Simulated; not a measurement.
# TiRu: element swaps in one structure

Aim: put other elements on the sites of TiRu (Ru → Rh; Ti → V), relax each crystal within the symmetry of the start, and see how size, gap and stability follow.

Program: an electronic-structure code. Level of theory: DFT PBE, scalar-relativistic, plane waves, PAW. These are calculated values, not measurements.

1 further run of the same task is left out (set aside as unsound or not needed).

## Step 1: The system as given

It takes space group Pm-3m (No. 221, cubic). Conventional cell: a = 3.081 Å, b = 3.081 Å, c = 3.081 Å, α = 90.00°, β = 90.00°, γ = 90.00°. Ti (site symmetry m-3m) is surrounded by 8 Ru at 2.67 Å. Around Ru (site symmetry m-3m) lie 8 Ti at 2.67 Å.

As a file:

```cif
data_structure
_symmetry_space_group_name_H-M 'P 1'
_symmetry_Int_Tables_number 1
_cell_length_a 3.0813
_cell_length_b 3.0813
_cell_length_c 3.0813
_cell_angle_alpha 90.000
_cell_angle_beta 90.000
_cell_angle_gamma 90.000
_cell_volume 29.26
loop_
_atom_site_label
_atom_site_type_symbol
_atom_site_fract_x
_atom_site_fract_y
_atom_site_fract_z
_atom_site_occupancy
Ti1 Ti 0.50000 0.50000 0.50000 1
Ru1 Ru 0.00000 0.00000 0.00000 1
```

This cell was relaxed beforehand with the same method: volume 14.63 Å³/atom, gap on the mesh none (metal).

## Step 2: Swap Ru → Rh

TiRh starts from the relaxed positions of TiRu, with all lengths scaled by 0.991, a guess from tabulated radii.

## Step 3: Quick check of gap, pressure and forces (TiRh)

File input.yaml:

```yaml
crystal:
  lattice:
    - [3.053604739, 0.0, 0.0]
    - [0.0, 3.053604739, 0.0]
    - [0.0, 0.0, 3.053604739]
  atoms:
    - { symbol: Ti, position: [0.5, 0.5, 0.5] }
    - { symbol: Rh, position: [0.0, 0.0, 0.0] }
basis:
  ecutwfc: 420
kpoints:
  mp_grid: { grid: [6, 6, 6] }
hamiltonian:
  xc: pbe
scf:
  occupations: { method: gaussian, width: 0.1 }
output:
  forces: true
  stress: true
  eigenvalues: true
```

Output, cut to the lines that bear on the results:

```text
Warning: RAYON_NUM_THREADS=1 ignored (pool sized by the plan → 1); use --threads N
[...]
Pseudopotentials: kind: paw
Pseudopotential: Ti, paw, valence charge 12, recommended cutoff 420 eV (normal), Ti.paw
Pseudopotential: Rh, paw, valence charge 17, recommended cutoff 420 eV (normal), Rh.paw
Functional definition: PBE
[...]
Crystal: 2 atoms, lattice volume = 28.473 Å³
Basis set: ecut = 420 eV, 587 PW (Γ), exchange–correlation on 48×48×48 points (8 copies of the dense FFT grid, shifted against one another)
Bands: 19, of which v1, the nominal top of the filled ones, is band 15 counted from 1 (14 counted from 0)
Symmetry: 48 space group operations
Space group: Pm-3m (ITA 221), of the structure as read, at distance tolerance 3.1e-5 Å
k-points: 20 of 216
[...]
SCF iter   1: F=—  HF=-8903.946120 eV  |F-HF|=—  |Δ(HF+E_count)|=         —  Δρ=3.84e-3  dr2=3.35e-3  ethr=1.77e-3  ⟨swp⟩=4.3  Hψ=1473  notcnv=0
[...]
SCF iter   6: F=-8903.946227 eV  HF=-8903.946227 eV  |F-HF|=2.00e-11  |Δ(HF+E_count)|=  4.37e-10  Δρ=4.45e-7  dr2=2.39e-11  ethr=2.33e-11  ⟨swp⟩=2.4  Hψ=1136  notcnv=0
[...]
SCF converged after 6 iterations
Free energy (F): -8903.946227 eV
[...]
E sigma→0 (E₀):  -8903.939027 eV
Entropy (-TS):   -0.014399 eV (-7.200 meV/atom)
Fermi energy:    19.620803 eV
[...]
--- Forces (eV/Å), atoms counted from 1 ---
  atom   1  Ti     0.00000000    -0.00000000    -0.00000000
  atom   2  Rh    -0.00000000     0.00000000     0.00000000
[...]
--- Stress (GPa, compression-positive) ---
       11.971258       0.000000       0.000000
        0.000000      11.971258       0.000000
        0.000000       0.000000      11.971258
  P = ⅓ Tr σ = 11.9713 GPa (119.713 kbar)
--- Band table (eV; the first three rows and the last of 20) ---
  k-point 0: bands = ["-59.3352", "-37.8143", "-27.2034", "-27.2034", "-27.2034", "-13.9510", "-13.9510", "-13.9510", "11.9562", "14.1278", "14.1278", "17.1888", "17.1888", "17.1888", "20.5114", "20.5114", "22.3047", "22.3047", "22.3047"]
[...]
```

Wall time 0.85 s (1 thread of an x86-64 CPU, shared host); peak memory 0.33 GiB.

The probe gives pressure 12.0 GPa, largest force 0.00 eV/Å, gap on this mesh none (metal). Stress or forces are large, so a loose relaxation on a coarse mesh comes first.

## Step 4: A loose first relaxation (TiRh)

input.yaml, as its differences from that of step 3:

```diff
@@ -20 +20,6 @@
   eigenvalues: true
+relax:
+  adjacent_minimum: "off"
+  f_tol: 0.05
+  max_steps: 60
+  cell: { stress_tol: 0.5 }
```

Output:

```text
Warning: RAYON_NUM_THREADS=1 ignored (pool sized by the plan → 1); use --threads N
Engine: dft, x86_64-unknown-linux-gnu
Pseudopotentials: kind: paw
Pseudopotential: Ti, paw, valence charge 12, recommended cutoff 420 eV (normal), Ti.paw
Pseudopotential: Rh, paw, valence charge 17, recommended cutoff 420 eV (normal), Rh.paw
Functional definition: PBE
  parameter kappa = 0.804
  parameter beta = 0.06672455060314922
  exchange = pbe_x(kappa = kappa, mu = beta*pi^2/3)
  correlation = pbe_c(beta = beta)
Crystal: 2 atoms, lattice volume = 28.473 Å³
Basis set: ecut = 420 eV, 587 PW (Γ), exchange–correlation on 48×48×48 points (8 copies of the dense FFT grid, shifted against one another)
Bands: 19, of which v1, the nominal top of the filled ones, is band 15 counted from 1 (14 counted from 0)
Symmetry: 48 space group operations
Space group: Pm-3m (ITA 221), of the structure as read, at distance tolerance 3.1e-5 Å
k-points: 20 of 216
Non-local potential: Ti, projectors of the file, l = 0: 3, l = 1: 2, l = 2: 3, l = 3: 1
Non-local potential: Rh, projectors of the file, l = 0: 3, l = 1: 2, l = 2: 2, l = 3: 1
PAW form: soft (Blöchl's): semilocal exchange-correlation on the pseudo side does not see the compensation charge
PAW one-centre angular grid: Ti, 590 points (default); XC on 64 Gauss nodes
PAW one-centre angular grid: Rh, 590 points (default); XC on 64 Gauss nodes
Initial density: superposition of atomic densities (neutral atoms: chi_scale 0, normalization atom), corrected by the library's trained network
Initial wavefunctions: pseudopotential atomic-orbital guess
Functional: x = pbe(κ = 0.804, μ = 0.2195149727645171), c = pbe(β = 0.06672455060314922)
SCF iter   1: F=—  HF=-8903.946120 eV  |F-HF|=—  |Δ(HF+E_count)|=         —  Δρ=3.84e-3  dr2=3.35e-3  ethr=1.77e-3  ⟨swp⟩=4.3  Hψ=1473  notcnv=0
preconditioner: auto → none  [metal: Δε(μ)=0.044 eV  Ē_g=4.871 eV  σ=0.100 eV  W_gap=0.23  n_scr=6 (ndim 8)  ℏωp=25.1 eV  f_vac=0.000  D(μ)=2.89/eV (n_scr^D=32)  sad-step TF]
SCF iter   2: F=—  HF=-8903.946365 eV  |F-HF|=—  |Δ(HF+E_count)|=   2.45e-4  Δρ=2.05e-3  dr2=9.15e-4  ethr=1.15e-5  ⟨swp⟩=2.0  Hψ=630  notcnv=0
SCF iter   3: F=—  HF=-8903.946221 eV  |F-HF|=—  |Δ(HF+E_count)|=   1.43e-4  Δρ=1.92e-4  dr2=8.39e-6  ethr=3.15e-6  ⟨swp⟩=2.0  Hψ=482  notcnv=0
SCF iter   4: F=—  HF=-8903.946227 eV  |F-HF|=—  |Δ(HF+E_count)|=   5.12e-6  Δρ=5.45e-5  dr2=6.18e-7  ethr=2.89e-8  ⟨swp⟩=2.0  Hψ=664  notcnv=0
iter 5 did not close the SCF: its close was put off for the readings that it lacked (scf_convergence_deferred on its scf_iter line)
SCF iter   5: F=-8903.946227 eV  HF=-8903.946227 eV  |F-HF|=5.70e-9  |Δ(HF+E_count)|=   4.47e-8  Δρ=4.92e-6  dr2=6.75e-9  ethr=2.13e-9  ⟨swp⟩=3.0  Hψ=664  notcnv=0
SCF iter   6: F=-8903.946227 eV  HF=-8903.946227 eV  |F-HF|=2.00e-11  |Δ(HF+E_count)|=  4.37e-10  Δρ=4.45e-7  dr2=2.39e-11  ethr=2.33e-11  ⟨swp⟩=2.4  Hψ=1136  notcnv=0
SCF 1 converged in 6 iterations: F = -8903.946227 eV  dr2 = 2.39e-11
relax step   1: F+E_penalty+E_count = -8903.94622657 eV  Δ(F+E_penalty+E_count) = +0.000e0 eV  max|allowed force component| = 9.861e-30 eV/Å  Δτ_max = 0.0000 Å  P = +11.971 GPa  Ω = 28.473 Å³  (6 SCF iters, dr2 threshold 1.00e-7 eV, accepted)
Crystal: 2 atoms, lattice volume = 31.193 Å³
Basis set: ecut = 420 eV, 619 PW (Γ), exchange–correlation on 48×48×48 points (8 copies of the dense FFT grid, shifted against one another)
Initial density: handed on by an earlier stage of this run
Initial wavefunctions: those handed on with the density
iter 1 solved again at ethr=2.80e-3 eV; its pass at ethr=3.10e-3 eV (dr2=8.13e-1 eV) is discarded
SCF iter   1: F=—  HF=-8904.058341 eV  |F-HF|=—  |Δ(HF+E_count)|=         —  Δρ=3.91e-2  dr2=8.13e-1  ethr=2.80e-3  ⟨swp⟩=1.0  Hψ=2034  notcnv=0
preconditioner: auto → none  [insulator: Δε(μ)=0.182 eV  Ē_g=4.541 eV  σ=0.100 eV  W_gap=0.58  n_scr=6 (ndim 8)  ℏωp=24.0 eV  f_vac=0.000  D(μ)=1.88/eV (n_scr^D=18)  ε∞_Penn≈28.9]
SCF iter   2: F=—  HF=-8903.991736 eV  |F-HF|=—  |Δ(HF+E_count)|=   6.66e-2  Δρ=1.29e-2  dr2=9.14e-2  ethr=2.80e-3  ⟨swp⟩=1.8  Hψ=413  notcnv=0
SCF iter   3: F=—  HF=-8903.983482 eV  |F-HF|=—  |Δ(HF+E_count)|=   8.25e-3  Δρ=3.07e-3  dr2=4.43e-3  ethr=3.15e-4  ⟨swp⟩=2.0  Hψ=556  notcnv=0  defer=3
SCF iter   4: F=—  HF=-8903.983149 eV  |F-HF|=—  |Δ(HF+E_count)|=   3.33e-4  Δρ=9.38e-4  dr2=8.54e-5  ethr=1.53e-5  ⟨swp⟩=1.6  Hψ=408  notcnv=0  defer=3
SCF iter   5: F=—  HF=-8903.983160 eV  |F-HF|=—  |Δ(HF+E_count)|=   1.04e-5  Δρ=2.41e-4  dr2=3.28e-5  ethr=2.95e-7  ⟨swp⟩=1.9  Hψ=449  notcnv=0  defer=3
SCF iter   6: F=—  HF=-8903.983157 eV  |F-HF|=—  |Δ(HF+E_count)|=   2.46e-6  Δρ=6.63e-5  dr2=2.42e-6  ethr=1.13e-7  ⟨swp⟩=1.1  Hψ=379  notcnv=0  defer=3
SCF iter   7: F=-8903.983157 eV  HF=-8903.983157 eV  |F-HF|=6.28e-9  |Δ(HF+E_count)|=   1.82e-7  Δρ=3.86e-6  dr2=7.47e-9  ethr=6.90e-10  ⟨swp⟩=4.5  Hψ=1243  notcnv=0
SCF 2 converged in 7 iterations: F = -8903.983157 eV  dr2 = 7.47e-9
relax step   2: F+E_penalty+E_count = -8903.98315691 eV  Δ(F+E_penalty+E_count) = -3.693e-2 eV  max|allowed force component| = 7.757e-30 eV/Å  Δτ_max = 0.0000 Å  P = -6.049 GPa  Ω = 31.193 Å³  energy of the carried Pulay correction = -1.191e-3 eV  (7 SCF iters, dr2 threshold 2.00e-7 eV, accepted)
Crystal: 2 atoms, lattice volume = 30.224 Å³
iter 1 solved again at ethr=3.47e-4 eV; its pass at ethr=3.10e-3 eV (dr2=1.01e-1 eV) is discarded
SCF iter   1: F=—  HF=-8904.012165 eV  |F-HF|=—  |Δ(HF+E_count)|=         —  Δρ=1.38e-2  dr2=9.55e-2  ethr=3.47e-4  ⟨swp⟩=1.0  Hψ=1984  notcnv=0
preconditioner: auto → none  [metal: Δε(μ)=0.042 eV  Ē_g=4.465 eV  σ=0.100 eV  W_gap=0.23  n_scr=6 (ndim 8)  ℏωp=24.4 eV  f_vac=0.000  D(μ)=3.20/eV (n_scr^D=32)]
SCF iter   2: F=—  HF=-8904.005459 eV  |F-HF|=—  |Δ(HF+E_count)|=   6.71e-3  Δρ=5.25e-3  dr2=1.45e-2  ethr=3.29e-4  ⟨swp⟩=1.0  Hψ=380  notcnv=0
SCF iter   3: F=—  HF=-8904.004205 eV  |F-HF|=—  |Δ(HF+E_count)|=   1.25e-3  Δρ=1.62e-3  dr2=1.26e-3  ethr=4.99e-5  ⟨swp⟩=1.4  Hψ=392  notcnv=0
SCF iter   4: F=—  HF=-8904.004106 eV  |F-HF|=—  |Δ(HF+E_count)|=   9.96e-5  Δρ=3.69e-4  dr2=1.15e-5  ethr=4.36e-6  ⟨swp⟩=1.3  Hψ=390  notcnv=0
SCF iter   5: F=—  HF=-8904.004110 eV  |F-HF|=—  |Δ(HF+E_count)|=   4.53e-6  Δρ=2.22e-5  dr2=2.02e-7  ethr=3.98e-8  ⟨swp⟩=1.8  Hψ=420  notcnv=0
SCF iter   6: F=-8904.004110 eV  HF=-8904.004110 eV  |F-HF|=7.09e-11  |Δ(HF+E_count)|=   1.03e-9  Δρ=2.34e-6  dr2=5.35e-10  ethr=6.90e-10  ⟨swp⟩=3.7  Hψ=1084  notcnv=0
SCF 3 converged in 6 iterations: F = -8904.004110 eV  dr2 = 5.35e-10
relax step   3: F+E_penalty+E_count = -8904.00411037 eV  Δ(F+E_penalty+E_count) = -2.095e-2 eV  max|allowed force component| = 5.489e-30 eV/Å  Δτ_max = 0.0000 Å  P = -0.589 GPa  Ω = 30.224 Å³  energy of the carried Pulay correction = -7.794e-4 eV  (6 SCF iters, dr2 threshold 2.00e-7 eV, accepted)
Crystal: 2 atoms, lattice volume = 30.130 Å³
iter 1 solved again at ethr=3.28e-6 eV; its pass at ethr=3.10e-3 eV (dr2=9.51e-4 eV) is discarded
SCF iter   1: F=—  HF=-8904.004413 eV  |F-HF|=—  |Δ(HF+E_count)|=         —  Δρ=1.36e-3  dr2=9.32e-4  ethr=3.28e-6  ⟨swp⟩=1.0  Hψ=1594  notcnv=0
preconditioner: auto → none  [metal: Δε(μ)=0.018 eV  Ē_g=4.549 eV  σ=0.100 eV  W_gap=0.10  n_scr=6 (ndim 8)  ℏωp=24.4 eV  f_vac=0.000  D(μ)=2.91/eV (n_scr^D=32)]
SCF iter   2: F=—  HF=-8904.004348 eV  |F-HF|=—  |Δ(HF+E_count)|=   6.52e-5  Δρ=5.03e-4  dr2=1.33e-4  ethr=3.21e-6  ⟨swp⟩=1.0  Hψ=380  notcnv=0
SCF iter   3: F=—  HF=-8904.004328 eV  |F-HF|=—  |Δ(HF+E_count)|=   2.03e-5  Δρ=1.50e-4  dr2=1.06e-5  ethr=4.58e-7  ⟨swp⟩=1.4  Hψ=391  notcnv=0
iter 4 did not close the SCF: its close was put off for the readings that it lacked (scf_convergence_deferred on its scf_iter line)
SCF iter   4: F=-8904.004327 eV  HF=-8904.004327 eV  |F-HF|=2.28e-9  |Δ(HF+E_count)|=   8.11e-7  Δρ=3.55e-5  dr2=9.56e-8  ethr=3.66e-8  ⟨swp⟩=1.4  Hψ=393  notcnv=0
iter 5 did not close the SCF: its close was put off for the readings that it lacked (scf_convergence_deferred on its scf_iter line)
SCF iter   5: F=-8904.004327 eV  HF=-8904.004327 eV  |F-HF|=6.28e-10  |Δ(HF+E_count)|=   1.25e-8  Δρ=1.90e-6  dr2=9.29e-10  ethr=3.30e-10  ⟨swp⟩=2.0  Hψ=444  notcnv=0
SCF iter   6: F=-8904.004327 eV  HF=-8904.004327 eV  |F-HF|=1.46e-11  |Δ(HF+E_count)|=  2.91e-11  Δρ=2.62e-7  dr2=1.60e-11  ethr=3.20e-12  ⟨swp⟩=1.5  Hψ=1060  notcnv=0
SCF 4 converged in 6 iterations: F = -8904.004327 eV  dr2 = 1.60e-11
relax step   4: F+E_penalty+E_count = -8904.00432691 eV  Δ(F+E_penalty+E_count) = -2.165e-4 eV  max|allowed force component| = 2.531e-30 eV/Å  Δτ_max = 0.0000 Å  P = -0.007 GPa  Ω = 30.130 Å³  energy of the carried Pulay correction = -7.386e-4 eV  (6 SCF iters, dr2 threshold 2.00e-7 eV, accepted)
Initial wavefunctions: pseudopotential atomic-orbital guess (no wavefunctions were taken with the density)
iter 1 solved again at ethr=1.17e-8 eV; its pass at ethr=3.10e-3 eV (dr2=3.38e-6 eV) is discarded
SCF iter   1: F=—  HF=-8904.004785 eV  |F-HF|=—  |Δ(HF+E_count)|=         —  Δρ=5.11e-4  dr2=2.14e-6  ethr=1.17e-8  ⟨swp⟩=3.1  Hψ=2605  notcnv=0
preconditioner: auto → none  [metal: Δε(μ)=0.023 eV  Ē_g=4.555 eV  σ=0.100 eV  W_gap=0.13  n_scr=6 (ndim 8)  ℏωp=24.4 eV  f_vac=0.000  D(μ)=2.89/eV (n_scr^D=32)]
SCF iter   2: F=—  HF=-8904.004920 eV  |F-HF|=—  |Δ(HF+E_count)|=   1.36e-4  Δρ=2.54e-4  dr2=5.04e-7  ethr=7.37e-9  ⟨swp⟩=1.0  Hψ=380  notcnv=0
SCF iter   3: F=—  HF=-8904.004965 eV  |F-HF|=—  |Δ(HF+E_count)|=   4.45e-5  Δρ=1.96e-5  dr2=4.05e-8  ethr=1.74e-9  ⟨swp⟩=1.8  Hψ=546  notcnv=0
iter 4 did not close the SCF: its close was put off for the readings that it lacked (scf_convergence_deferred on its scf_iter line)
SCF iter   4: F=-8904.004965 eV  HF=-8904.004965 eV  |F-HF|=4.41e-9  |Δ(HF+E_count)|=   1.68e-7  Δρ=3.10e-6  dr2=3.45e-10  ethr=1.40e-10  ⟨swp⟩=2.9  Hψ=650  notcnv=0
iter 5 did not close the SCF: its close was put off for the readings that it lacked (scf_convergence_deferred on its scf_iter line)
SCF iter   5: F=-8904.004965 eV  HF=-8904.004965 eV  |F-HF|=6.55e-11  |Δ(HF+E_count)|=   4.39e-9  Δρ=4.20e-7  dr2=1.17e-11  ethr=1.19e-12  ⟨swp⟩=2.5  Hψ=670  notcnv=0
SCF iter   6: F=-8904.004965 eV  HF=-8904.004965 eV  |F-HF|=0.00e0  |Δ(HF+E_count)|=  6.91e-11  Δρ=2.62e-8  dr2=7.09e-14  ethr=1.00e-12  ⟨swp⟩=2.0  Hψ=860  notcnv=0
SCF 5 converged in 6 iterations: F = -8904.004965 eV  dr2 = 7.09e-14
relax step   5: F+E_penalty+E_count = -8904.00496506 eV  Δ(F+E_penalty+E_count) = -6.382e-4 eV  max|allowed force component| = 2.399e-30 eV/Å  Δτ_max = 0.0000 Å  P = -0.015 GPa  Ω = 30.130 Å³  stress off target by 1.50e-2 GPa  SCF on the basis re-selected at this cell (its energy is not comparable with the rows above)  (6 SCF iters)
basis re-selected at this cell: Δ(F+E_penalty+E_count) = -6.382e-4 eV, ΔP = -0.008 GPa vs the last step (what re-selecting the basis moved, of the pressure what is left beyond the Pulay correction that the steps carried, after the strain that the cell walked since its last selection, with what the two solves' SCF thresholds leave and, on support functions, any second-order correction that the steps lacked; it is no measure of the basis error at this ecutwfc). This SCF's stress stands 1.50e-2 GPa from its target on what of the cell is left free (relax.cell.stress_tol is 5.00e-1 GPa) and its largest allowed force component is 2.40e-30 eV/Å (relax.f_tol is 5.00e-2 eV/Å): within both
SCF converged after 6 iterations
Free energy (F): -8904.004965 eV
Harris-Foulkes:  -8904.004965 eV  (|F-HF|=0.00e0)
Internal energy: -8903.990536 eV  (E = F + TS)
E sigma→0 (E₀):  -8903.997750 eV
Entropy (-TS):   -0.014429 eV (-7.215 meV/atom)
Fermi energy:    18.327238 eV
--- Per-component energies (eV) ---
  E_band       = -264.230691
  E_kinetic    = 845.971780
  E_local      = -2486.366504  (includes V_loc(G=0)·N_el)
  E_nonlocal   = 361.455862
  E_hartree    = 928.775065
  E_xc         = -320.220822
  E_vxc        = -401.636272  (∫ρ·V_xc dr)
  E_paw        = -4633.963868  (= ΣΔE_a)
  E_vpaw       = -441.206675  (= ΣTr[D̂ρ^β])
  E_aug_tail   = 0.000982  (compensation charges beyond the density's cutoff)
  E_ewald      = -3599.643032
  E_smearing   = -0.014429  (= −TS)
  E_closure    = 0.000000  (closes the sum)
  Σ components = -8904.004965   (vs F -8904.004965, Δ=0.00e0)
--- Forces (eV/Å), atoms counted from 1 ---
  atom   1  Ti     0.00000000    -0.00000000    -0.00000000
  atom   2  Rh    -0.00000000     0.00000000     0.00000000
  max |Σ_I F_I| component: 4.21e-30 eV/Å
--- Stress (GPa, compression-positive) ---
       -0.015012       0.000000       0.000000
        0.000000      -0.015012      -0.000000
        0.000000      -0.000000      -0.015012
  P = ⅓ Tr σ = -0.0150 GPa (-0.150 kbar)
--- Band table (eV; the first three rows and the last of 20) ---
  k-point 0: bands = ["-60.4756", "-39.2148", "-28.3416", "-28.3416", "-28.3416", "-15.3555", "-15.3555", "-15.3555", "10.9248", "13.2570", "13.2570", "16.0645", "16.0645", "16.0645", "19.1567", "19.1567", "20.7966", "20.7966", "20.7966"]
  k-point 1: bands = ["-60.4742", "-39.2112", "-28.3609", "-28.3391", "-28.3391", "-15.4075", "-15.3543", "-15.3543", "11.4530", "13.4900", "13.5975", "15.9832", "15.9832", "16.2019", "18.7618", "19.2909", "20.1028", "20.1028", "20.5839"]
  k-point 2: bands = ["-60.4714", "-39.2038", "-28.3996", "-28.3344", "-28.3344", "-15.5105", "-15.3518", "-15.3518", "12.7699", "14.0834", "14.3607", "15.8397", "15.8397", "16.5210", "17.8519", "19.0786", "19.0786", "19.3719", "20.1168"]
  k-point 19: bands = ["-60.4594", "-39.1616", "-28.4089", "-28.4089", "-28.4089", "-15.5199", "-15.5199", "-15.5199", "14.3940", "14.3940", "14.3940", "16.5906", "16.5906", "16.5906", "17.6352", "17.6352", "20.7560", "20.7560", "26.5287"]
--- Relaxed structure (4 steps of the walk, 4 accepted, 1 SCFs on fresh bases) ---
  F+E_penalty+E_count = -8904.00496506 eV   max|allowed force component| = 2.399e-30 eV/Å   (the final SCF, on the basis selected at the relaxed cell)
  cell:  # Å, volume = 30.1299 Å³
    - [3.111711316144331, 1.925929944387236e-34, -1.364200377274292e-34]
    - [-4.493836536903551e-34, 3.111711316144331, 0.0]
    - [-2.006177025403371e-34, 6.419766481290786e-35, 3.111711316144331]
  atoms:
    - { symbol: Ti, position: [0.5, 0.5, 0.5] }
    - { symbol: Rh, position: [-2.6888657475990463e-48, 8.212330986146341e-37, -3.284932394459732e-37] }
```

It took 4.2 s on 1 thread of an x86-64 CPU, shared host; peak memory 0.36 GiB.

Relaxation path:

| step | energy from step 1 (eV/cell) | largest force component (eV/Å) | pressure (GPa) | volume (Å³) |
| --- | --- | --- | --- | --- |
| 1 | 0.0000 | 0.0000 | 11.97 | 28.47 |
| 2 | -0.0369 | 0.0000 | -6.05 | 31.19 |
| 3 | -0.0579 | 0.0000 | -0.59 | 30.22 |
| 4 | -0.0581 | 0.0000 | -0.01 | 30.13 |
| 5 | -0.0587 | 0.0000 | -0.02 | 30.13 |

Step 1 is the start. Step 5 repeats the geometry before it on a plane-wave basis chosen anew for that cell, so its energy need not be comparable with the rows above.

|  | before | after | change |
| --- | --- | --- | --- |
| a (Å) | 3.054 | 3.112 | +1.9 % |
| b (Å) | 3.054 | 3.112 | +1.9 % |
| c (Å) | 3.054 | 3.112 | +1.9 % |
| volume (Å³/atom) | 14.24 | 15.06 | +5.8 % |
| shortest distance (Å) | 2.644 | 2.695 | +1.9 % |
| space group (0.01 Å) | Pm-3m | Pm-3m | same |

The run keeps the 48 symmetry operations of the start, so it could not have lowered the symmetry.

(Continued in part 2 of 2.)
